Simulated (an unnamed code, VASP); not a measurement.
## CaSe in VASP and in the unnamed code

INCAR

```
SYSTEM = CaSe
PREC = Accurate ; ENCUT = 520
EDIFF = 1E-6 ; ISMEAR = 0
SIGMA = 0.02 ; LREAL = .FALSE.
LASPH = .TRUE. ; NELM = 100
ALGO = Fast ; ISIF = 2
LWAVE = .FALSE. ; LCHARG = .FALSE.
GGA = PE ; NBANDS = 15
```

Contents of KPOINTS:

```
regular mesh
0
G
  6 6 6
  0 0 0
```

POSCAR

```
CaSe
1.0
    0.0061710000      3.4161930000      3.4725570000
    3.4187340000      0.0173580000      3.4613700000
    3.4671450000      3.4534170000     -0.0310530000
Ca Se
1 1
Direct
    0.0094681818      0.0081318182     -0.0119530303
    0.7405318182      0.7418681818      0.7619530303
```

Input for the unnamed code:

```yaml
crystal:
  lattice:
    - [0.006171, 3.416193, 3.472557]
    - [3.418734, 0.017358, 3.46137]
    - [3.467145, 3.453417, -0.031053]
  atoms:
    - { symbol: Ca, position: [0.0094681818, 0.0081318182, -0.0119530303] }
    - { symbol: Se, position: [0.7405318182, 0.7418681818, 0.7619530303] }
basis:
  ecutwfc: 420
kpoints:
  mp_grid: { grid: [6, 6, 6] }
hamiltonian:
  xc: pbe
scf:
  occupations: { method: gaussian, width: 0.02 }
output:
  forces: true
  stress: true
  eigenvalues: true
```

Change from the starting cell: all atoms moved at random, cell strained at random.

Alike in both runs: task single point; functional PBE; k mesh 6 × 6 × 6; occupations gaussian, width 0.02 eV; no spin polarisation.

|  | VASP | unnamed code |
| --- | --- | --- |
| version | VASP 6.6.1 | unnamed code |
| potentials or method | VASP PAW PBE potentials, release 64 (Ca_sv, Se) | scalar-relativistic, plane waves, PAW |
| plane-wave cutoff (eV) | 520 | 420 |
| valence electrons in the cell | 16 | 26 |

VASP gave:

| Quantity | Value |
| --- | --- |
| gap on the k mesh at the Fermi level (eV) | 2.68 |
| least direct gap on the mesh (eV) | 2.72 |
| pressure (GPa) | -3.2 |
| largest component of the traceless stress (GPa) | 0.76 |
| rms of the force components (eV/Å) | 0.189 |

**Question.** What did the unnamed code give for the same quantities?

**Answer.** gap on the k mesh at the Fermi level (eV): 2.68; least direct gap on the mesh (eV): 2.72; pressure (GPa): -3.2; largest component of the traceless stress (GPa): 0.74; rms of the force components (eV/Å): 0.186.

Atom by atom the forces differ by 0.003 eV/Å (rms over components). The two sets of potentials don't hold the same shells in valence.

A k mesh can miss the band edges.

Cost of the runs:

|  | VASP | unnamed code |
| --- | --- | --- |
| wall time | not given | 26 s |
| run on | 1 core | 1 thread |
| processor | Intel Xeon Platinum 8559C (Emerald Rapids) | not recorded |
| launch command | `mpirun -np 1 vasp_std > vasp.out` | `dft run input.yaml --threads 1 --pin off --max-ram 1331MiB --backend cpu --events-out ev --progress --plain --runs-dir out` |

Each time is that of a single run on a shared host, so it is rough. A time includes anything else that the run computed. The unnamed code was a development build. These times show the scale of the cost.
